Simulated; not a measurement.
**PtRh: under pressure**

An exercise on one series of results from a longer session: the logs are not shown, and one member is left open.

Program: an electronic-structure code. Level of theory: DFT PBEsol, scalar-relativistic, plane waves, PAW. These are calculated values, not measurements.

### The structure to begin with

It takes space group R-3m (No. 166, trigonal). Conventional cell: a = 2.741 Å, b = 2.741 Å, c = 13.429 Å, α = 90.00°, β = 90.00°, γ = 120.00°. Rh (site symmetry -3m) has 6 Rh at 2.74 Å and 6 Pt at 2.74 Å as nearest neighbours. Pt (site symmetry -3m) has 6 Pt at 2.74 Å and 6 Rh at 2.74 Å as nearest neighbours.

Structure file:

```cif
data_structure
_symmetry_space_group_name_H-M 'P 1'
_symmetry_Int_Tables_number 1
_cell_length_a 4.7477
_cell_length_b 4.7477
_cell_length_c 4.7477
_cell_angle_alpha 33.551
_cell_angle_beta 33.551
_cell_angle_gamma 33.551
_cell_volume 29.11
loop_
_atom_site_label
_atom_site_type_symbol
_atom_site_fract_x
_atom_site_fract_y
_atom_site_fract_z
_atom_site_occupancy
Rh1 Rh 0.50000 0.50000 0.50000 1
Pt1 Pt 0.00000 0.00000 0.00000 1
```

Source of the structure: the Materials Project (structure only).

The first run:

(A quick probe on a coarse mesh, which set the mesh and smearing, is not shown.)

File input.yaml:

```yaml
crystal:
  lattice:
    - [1.370260657, 0.7911203592, 4.4762400203]
    - [-1.370260657, 0.7911203592, 4.4762400203]
    - [0.0, -1.5822407183, 4.4762400203]
  atoms:
    - { symbol: Rh, position: [0.5, 0.5, 0.5] }
    - { symbol: Pt, position: [0.0, 0.0, 0.0] }
basis:
  ecutwfc: 420
kpoints:
  mp_grid: { grid: [18, 18, 18] }
hamiltonian:
  xc: pbesol
scf:
  occupations: { method: gaussian, width: 0.1 }
output:
  forces: true
  stress: true
  eigenvalues: true
relax:
  adjacent_minimum: "off"
  f_tol: 0.005
  max_steps: 80
  cell: { stress_tol: 0.05 }
```

Steps of the session up to this table: Relaxing cell and atoms; Relaxing at -3 GPa; Target pressure 3 GPa; Relaxing at 8 GPa; Target pressure 15 GPa; Target pressure 30 GPa; 60 GPa.

One table of the session follows, with a row left open; its other results are not shown here.

Lengths are those of the vectors of the cell that was run:

```
P (GPa)  V (Å³/atom)  a (Å)  b (Å)  c (Å)  ΔH (eV/atom)
     -3        14.42  4.722  4.722  4.722        -0.269
      0        14.27  4.705  4.705  4.705         0.000
      3            ?      ?      ?      ?             ?
      8        13.91  4.666  4.666  4.666         0.703
     15        13.64  4.635  4.635  4.635         1.305
     30        13.14  4.579  4.579  4.579         2.557
     60        12.38  4.490  4.490  4.490         4.941
```

Estimate the missing values for P (GPa) = 3.

Worked estimate for «V (Å³/atom)». A straight line through the neighbours (0, 14.27) and (8, 13.91) gives 14.27 + (13.91 − 14.27) × (3 − 0) / (8 − 0) = 14.13; a parabola fitted to 4 rows on both sides gives 14.13.

The run gave: V (Å³/atom): 14.13; a (Å): 4.690; b (Å): 4.690; c (Å): 4.690; ΔH (eV/atom): 0.266. In «V (Å³/atom)» the line misses by 0.00 and the parabola by 0.00.

ΔH is E + PV over the energy at zero pressure; a, b and c are the vectors of the computed cell. 

Run times: 8 timed runs behind this (inputs of 2 atoms) needed 2.6 to 92 s of wall time each (median 59 s), on one thread (processor not recorded). For example: PBEsol single point, 2.6 s; PBEsol cell relaxation, 92 s. This isn't a like-for-like benchmark. The program was a development build.
